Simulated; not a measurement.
# TeRh (P6_3/mmc): equation of state

Aim: energy against volume of TeRh in PBE, for its equilibrium volume and stiffness.

All numbers are computed with an electronic-structure code; they aren't measurements. Logs are shortened: lines on timing, memory, paths and dates and some standing lists are left out, and cuts for length are marked.

## Step 1: Starting point

Symmetry: P6_3/mmc, No. 194, hexagonal system. The conventional cell has a = 3.990 Å, b = 3.990 Å, c = 5.660 Å, α = 90.00°, β = 90.00°, γ = 120.00°. Around Te (site symmetry -6m2) lie 6 Rh at 2.70 Å. Around Rh (site symmetry -3m) lie 6 Te at 2.70 Å and 2 Rh at 2.83 Å.

## Step 2: Single point, PBE, 18.34 Å³/atom (volume scaled by 0.94)

The input, input.yaml:

```yaml
crystal:
  lattice:
    - [3.9085485738, 0.0, 0.0]
    - [-1.9542742869, 3.3849023568, 0.0]
    - [0.0, 0.0, 5.5444573753]
  atoms:
    - { symbol: Te, position: [0.6666666667, 0.3333333333, 0.75] }
    - { symbol: Te, position: [0.3333333333, 0.6666666667, 0.25] }
    - { symbol: Rh, position: [0.0, 0.0, 0.5] }
    - { symbol: Rh, position: [0.0, 0.0, 0.0] }
hamiltonian:
  xc: pbe
  pseudopotentials: { kind: paw }
kpoints:
  mp_grid: { grid: [8, 8, 5] }
scf:
  occupations: { method: fermi_dirac, width: 0.05 }
output:
  forces: true
  stress: true
  eigenvalues: true
```

Potentials or basis: built-in PAW.

Run with:

```sh
dft run input.yaml --threads 2 --pin off --max-ram 5120MiB --backend cpu --events-out ev --progress --plain --runs-dir out
```

The program printed:

```text
Warning: RAYON_NUM_THREADS=2 ignored (pool sized by the plan → 2); use --threads N
Engine: dft, x86_64-unknown-linux-gnu
Pseudopotentials: kind: paw
Pseudopotential: Te, paw, valence charge 16, recommended cutoff 420 eV (normal), Te.paw
Pseudopotential: Rh, paw, valence charge 17, recommended cutoff 420 eV (normal), Rh.paw
Functional definition: PBE
  parameter kappa = 0.804
  parameter beta = 0.06672455060314922
  exchange = pbe_x(kappa = kappa, mu = beta*pi^2/3)
  correlation = pbe_c(beta = beta)
Crystal: 4 atoms, lattice volume = 73.353 Å³
Basis set: ecut = 420 eV, 1459 PW (Γ), exchange–correlation on 54×54×80 points (8 copies of the dense FFT grid, shifted against one another)
Bands: 40, of which v1, the nominal top of the filled ones, is band 33 counted from 1 (32 counted from 0)
Symmetry: 24 space group operations
Space group: P63/mmc (ITA 194), of the structure as read, at distance tolerance 4.2e-5 Å
k-points: 30 of 320
Non-local potential: Te, projectors of the file, l = 0: 2, l = 1: 2, l = 2: 2, l = 3: 2
Non-local potential: Rh, projectors of the file, l = 0: 3, l = 1: 2, l = 2: 2, l = 3: 1
PAW form: soft (Blöchl's): semilocal exchange-correlation on the pseudo side does not see the compensation charge
PAW one-centre angular grid: Te, 590 points (default); XC on 64 Gauss nodes
PAW one-centre angular grid: Rh, 590 points (default); XC on 64 Gauss nodes
Initial density: superposition of atomic densities (neutral atoms: chi_scale 0, normalization atom), corrected by the library's trained network
Initial wavefunctions: pseudopotential atomic-orbital guess
Functional: x = pbe(κ = 0.804, μ = 0.2195149727645171), c = pbe(β = 0.06672455060314922)
SCF iter   1: F=—  HF=-26766.486830 eV  |F-HF|=—  |Δ(HF+E_count)|=         —  Δρ=3.49e-3  dr2=2.59e-3  ethr=1.77e-3  ⟨swp⟩=6.4  Hψ=4764  notcnv=0  defer=1
preconditioner: auto → Kerker (q_TF=auto, 2.681 Å⁻¹)  [metal: Δε(μ)=0.028 eV  Ē_g=8.800 eV  σ=0.050 eV  W_gap=0.14  n_scr=22 (ndim 8)  ℏωp=23.7 eV  f_vac=0.007  D(μ)=2.84/eV (n_scr^D=22)]
SCF iter   2: F=—  HF=-26766.487520 eV  |F-HF|=—  |Δ(HF+E_count)|=   6.90e-4  Δρ=1.92e-3  dr2=9.47e-4  ethr=3.93e-6  ⟨swp⟩=2.4  Hψ=2169  notcnv=0  defer=4
SCF iter   3: F=—  HF=-26766.487847 eV  |F-HF|=—  |Δ(HF+E_count)|=   3.27e-4  Δρ=2.62e-4  dr2=3.93e-5  ethr=1.44e-6  ⟨swp⟩=2.0  Hψ=1578  notcnv=0  defer=4
SCF iter   4: F=—  HF=-26766.487856 eV  |F-HF|=—  |Δ(HF+E_count)|=   8.68e-6  Δρ=9.30e-5  dr2=7.76e-6  ethr=5.95e-8  ⟨swp⟩=2.6  Hψ=1891  notcnv=0  defer=4
SCF iter   5: F=—  HF=-26766.487855 eV  |F-HF|=—  |Δ(HF+E_count)|=   5.33e-7  Δρ=3.09e-5  dr2=9.06e-7  ethr=1.18e-8  ⟨swp⟩=2.0  Hψ=1468  notcnv=0  defer=4
SCF iter   6: F=-26766.487856 eV  HF=-26766.487856 eV  |F-HF|=3.67e-8  |Δ(HF+E_count)|=   1.35e-7  Δρ=1.01e-5  dr2=9.12e-8  ethr=1.52e-10  ⟨swp⟩=6.2  Hψ=4910  notcnv=0
SCF 1 converged in 6 iterations: F = -26766.487856 eV  dr2 = 9.12e-8
SCF converged after 6 iterations
Free energy (F): -26766.487856 eV
Harris-Foulkes:  -26766.487856 eV  (|F-HF|=3.67e-8)
Internal energy: -26766.464686 eV  (E = F + TS)
E sigma→0 (E₀):  -26766.476271 eV
Entropy (-TS):   -0.023170 eV (-5.792 meV/atom)
Fermi energy:    18.236813 eV
--- Per-component energies (eV) ---
  E_band       = -575.958781
  E_kinetic    = 1527.198158
  E_local      = -5546.702342  (includes V_loc(G=0)·N_el)
  E_nonlocal   = 95.865129
  E_hartree    = 2716.450361
  E_xc         = -697.999262
  E_vxc        = -773.333322  (∫ρ·V_xc dr)
  E_paw        = -16505.039178  (= ΣΔE_a)
  E_vpaw       = -1311.868798  (= ΣTr[D̂ρ^β])
  E_aug_tail   = 0.001472  (compensation charges beyond the density's cutoff)
  E_ewald      = -8356.239024
  E_smearing   = -0.023170  (= −TS)
  E_closure    = 0.000000  (closes the sum)
  Σ components = -26766.487856   (vs F -26766.487856, Δ=0.00e0)
--- Forces (eV/Å), atoms counted from 1 ---
  atom   1  Te     0.00000000     0.00000000     0.00000000
  atom   2  Te     0.00000000    -0.00000000     0.00000000
  atom   3  Rh     0.00000000    -0.00000000     0.00000000
  atom   4  Rh     0.00000000     0.00000000    -0.00000000
  max |Σ_I F_I| component: 2.31e-18 eV/Å
--- Stress (GPa, compression-positive) ---
       17.210684       0.000000       0.000000
        0.000000      17.210684       0.000000
        0.000000       0.000000      16.081906
  P = ⅓ Tr σ = 16.8344 GPa (168.344 kbar)
--- Band table (eV; the first three rows and the last of 30) ---
  k-point 0: bands = ["-60.3496", "-60.3226", "-28.5160", "-28.3076", "-28.3076", "-28.2748", "-28.2748", "-28.2083", "-19.8234", "-19.8234", "-19.8119", "-19.8100", "-19.8066", "-19.8066", "-19.7996", "-19.7996", "-19.7980", "-19.7980", "3.5478", "6.4884", "10.5621", "12.2008", "12.2008", "13.5169", "14.5614", "14.5614", "15.1893", "15.1893", "16.6616", "16.6616", "17.1701", "17.1701", "18.6721", "19.1431", "20.6243", "21.5158", "21.5158", "23.4824", "23.6741", "23.6741"]
  k-point 1: bands = ["-60.3470", "-60.3252", "-28.4870", "-28.3045", "-28.3045", "-28.2780", "-28.2780", "-28.2382", "-19.8211", "-19.8211", "-19.8117", "-19.8102", "-19.8059", "-19.8059", "-19.8018", "-19.8018", "-19.7988", "-19.7988", "3.7279", "5.9821", "11.2807", "12.3736", "12.3736", "13.6818", "14.6193", "14.6193", "14.6970", "14.6970", "16.1884", "16.1884", "17.8697", "18.1164", "18.1164", "18.3234", "21.2821", "21.2821", "21.3008", "23.9285", "23.9285", "24.2165"]
  k-point 2: bands = ["-60.3403", "-60.3319", "-28.4109", "-28.3159", "-28.2963", "-28.2963", "-28.2862", "-28.2862", "-19.8152", "-19.8152", "-19.8112", "-19.8106", "-19.8080", "-19.8080", "-19.8034", "-19.8034", "-19.8009", "-19.8009", "4.2516", "5.0593", "12.7282", "12.8789", "12.8789", "13.6711", "13.6711", "13.7622", "15.0779", "15.0779", "15.6206", "15.6206", "16.7874", "17.1332", "19.4306", "19.4306", "20.5655", "20.5655", "22.4695", "23.9301", "24.5762", "24.5762"]
  k-point 29: bands = ["-60.3399", "-60.3316", "-28.4104", "-28.3161", "-28.3028", "-28.3008", "-28.2922", "-28.2907", "-19.8175", "-19.8164", "-19.8155", "-19.8091", "-19.8036", "-19.8034", "-19.8005", "-19.8003", "-19.7990", "-19.7970", "5.7475", "5.7733", "11.3180", "11.5063", "12.2902", "12.9408", "13.4722", "13.5841", "15.1400", "15.5387", "15.6076", "15.9400", "16.3902", "16.5734", "16.9836", "17.4123", "20.6687", "21.1091", "23.5224", "24.1994", "24.6313", "25.3461"]
```

Run time: 3.2 s. Hardware: 2 threads of Intel Xeon at 2.70GHz, shared host; peak memory 0.41 GiB.

What came out:

| Item | Value |
| --- | --- |
| Free energy | -26766.4879 eV |
| Pressure | 16.8 GPa |
| Band gap on the k mesh | none (metal or under the smearing width) |

## Step 3: Single point, PBE, 18.73 Å³/atom (volume scaled by 0.96)

input.yaml, as its differences from that of step 2:

```diff
@@ -2,5 +2,5 @@
   lattice:
-    - [3.9085485738, 0.0, 0.0]
-    - [-1.9542742869, 3.3849023568, 0.0]
-    - [0.0, 0.0, 5.5444573753]
+    - [3.9360744706, 0.0, 0.0]
+    - [-1.9680372353, 3.4087404828, 0.0]
+    - [0.0, 0.0, 5.5835041363]
   atoms:
@@ -21 +21,5 @@
   eigenvalues: true
+  write_density: true
+  write_potential: true
+  elf: true
+  volumetric_format: npy
```

Potentials or basis: built-in PAW.

Run with:

```sh
dft run input.yaml --threads 2 --pin off --max-ram 5120MiB --backend cpu --events-out ev --progress --plain --runs-dir out
```

It took 3.4 s on 2 threads of Intel Xeon at 2.70GHz, shared host; peak memory 0.43 GiB.

Results (log left out):

```yaml
Free_energy: -26766.6315 eV
Pressure: 12.7 GPa
Band_gap_on_the_k_mesh: none (metal or under the smearing width)
```

## Step 4: Single point, PBE, 19.12 Å³/atom (volume scaled by 0.98)

input.yaml, as its differences from that of step 3:

```diff
@@ -2,5 +2,5 @@
   lattice:
-    - [3.9360744706, 0.0, 0.0]
-    - [-1.9680372353, 3.4087404828, 0.0]
-    - [0.0, 0.0, 5.5835041363]
+    - [3.9632206696, 0.0, 0.0]
+    - [-1.9816103348, 3.4322497807, 0.0]
+    - [0.0, 0.0, 5.6220122782]
   atoms:
```

Run with:

```sh
dft run input.yaml --threads 2 --pin off --max-ram 5120MiB --backend cpu --events-out ev --progress --plain --runs-dir out
```

Run time: 3.9 s. Hardware: 2 threads of Intel Xeon at 2.70GHz, shared host; peak memory 0.43 GiB.

Results (log left out):

```
Free energy            : -26766.7373 eV
Pressure               : 9.1 GPa
Band gap on the k mesh : none (metal or under the smearing width)
```

## Step 5: Single point, PBE, 19.51 Å³/atom

input.yaml, as its differences from that of step 4:

```diff
@@ -2,5 +2,5 @@
   lattice:
-    - [3.9632206696, 0.0, 0.0]
-    - [-1.9816103348, 3.4322497807, 0.0]
-    - [0.0, 0.0, 5.6220122782]
+    - [3.99, 0.0, 0.0]
+    - [-1.995, 3.4554413611, 0.0]
+    - [0.0, 0.0, 5.66]
   atoms:
@@ -21,5 +21 @@
   eigenvalues: true
-  write_density: true
-  write_potential: true
-  elf: true
-  volumetric_format: npy
```

Run with:

```sh
dft run input.yaml --threads 2 --pin off --max-ram 5120MiB --backend cpu --events-out ev --progress --plain --runs-dir out
```

Run time: 3.1 s. Hardware: 2 threads of Intel Xeon at 2.70GHz, shared host; peak memory 0.42 GiB.

Results (log left out):

* Free energy: -26766.8098 eV
* Pressure: 5.8 GPa
* Band gap on the k mesh: none (metal or under the smearing width)

## Step 6: Single point, PBE, 19.90 Å³/atom (volume scaled by 1.02)

input.yaml, as its differences from that of step 5:

```diff
@@ -2,5 +2,5 @@
   lattice:
-    - [3.99, 0.0, 0.0]
-    - [-1.995, 3.4554413611, 0.0]
-    - [0.0, 0.0, 5.66]
+    - [4.0164246111, 0.0, 0.0]
+    - [-2.0082123056, 3.4783257456, 0.0]
+    - [0.0, 0.0, 5.6974845361]
   atoms:
@@ -21 +21,5 @@
   eigenvalues: true
+  write_density: true
+  write_potential: true
+  elf: true
+  volumetric_format: npy
```

Potentials or basis: built-in PAW.

Run with:

```sh
dft run input.yaml --threads 2 --pin off --max-ram 5120MiB --backend cpu --events-out ev --progress --plain --runs-dir out
```

It took 4.1 s on 2 threads of Intel Xeon at 2.70GHz, shared host; peak memory 0.43 GiB.

Results (log left out):

```
Free energy            : -26766.8525 eV
Pressure               : 3.0 GPa
Band gap on the k mesh : none (metal or under the smearing width)
```

## Step 7: Single point, PBE, 20.29 Å³/atom (volume scaled by 1.04)

input.yaml, as its differences from that of step 6:

```diff
@@ -2,5 +2,5 @@
   lattice:
-    - [4.0164246111, 0.0, 0.0]
-    - [-2.0082123056, 3.4783257456, 0.0]
-    - [0.0, 0.0, 5.6974845361]
+    - [4.0425060212, 0.0, 0.0]
+    - [-2.0212530106, 3.5009129093, 0.0]
+    - [0.0, 0.0, 5.7344822256]
   atoms:
@@ -21,5 +21 @@
   eigenvalues: true
-  write_density: true
-  write_potential: true
-  elf: true
-  volumetric_format: npy
```

Run with:

```sh
dft run input.yaml --threads 2 --pin off --max-ram 5120MiB --backend cpu --events-out ev --progress --plain --runs-dir out
```

Wall time 3.6 s (2 threads of Intel Xeon at 2.70GHz, shared host); peak memory 0.42 GiB.

Results (log left out):

```
Free energy            : -26766.8687 eV
Pressure               : 0.4 GPa
Band gap on the k mesh : none (metal or under the smearing width)
```

## Step 8: Single point, PBE, 20.68 Å³/atom (volume scaled by 1.06)

input.yaml, as its differences from that of step 7:

```diff
@@ -2,5 +2,5 @@
   lattice:
-    - [4.0425060212, 0.0, 0.0]
-    - [-2.0212530106, 3.5009129093, 0.0]
-    - [0.0, 0.0, 5.7344822256]
+    - [4.0682551615, 0.0, 0.0]
+    - [-2.0341275807, 3.5232123189, 0.0]
+    - [0.0, 0.0, 5.7710085749]
   atoms:
```

Run with:

```sh
dft run input.yaml --threads 2 --pin off --max-ram 5120MiB --backend cpu --events-out ev --progress --plain --runs-dir out
```

Run time: 3.1 s. Hardware: 2 threads of Intel Xeon at 2.70GHz, shared host; peak memory 0.43 GiB.

Results (log left out):

```
Free energy            : -26766.8614 eV
Pressure               : -1.9 GPa
Band gap on the k mesh : none (metal or under the smearing width)
```

## Step 9: Equation of state, PBE

Potentials or basis: built-in PAW.

This step only gathers the single runs of the series.

Results:

```yaml
Equilibrium_volume: 20.36 Å³/atom
Bulk_modulus_at_fixed_shape_and_positions: 123 GPa
Pressure_derivative_of_the_bulk_modulus: 5.1
```

Energy against volume, from the lowest point:
| volume (Å³/atom) | energy (meV/atom) |
| --- | --- |
| 18.338 | 95.21 |
| 18.729 | 59.31 |
| 19.119 | 32.84 |
| 19.509 | 14.73 |
| 19.899 | 4.05 |
| 20.289 | 0.00 |
| 20.679 | 1.83 |

Caveat: the cell was scaled at fixed shape and fractional positions, which overstates the stiffness of a crystal with free parameters, most of all of layers and chains.
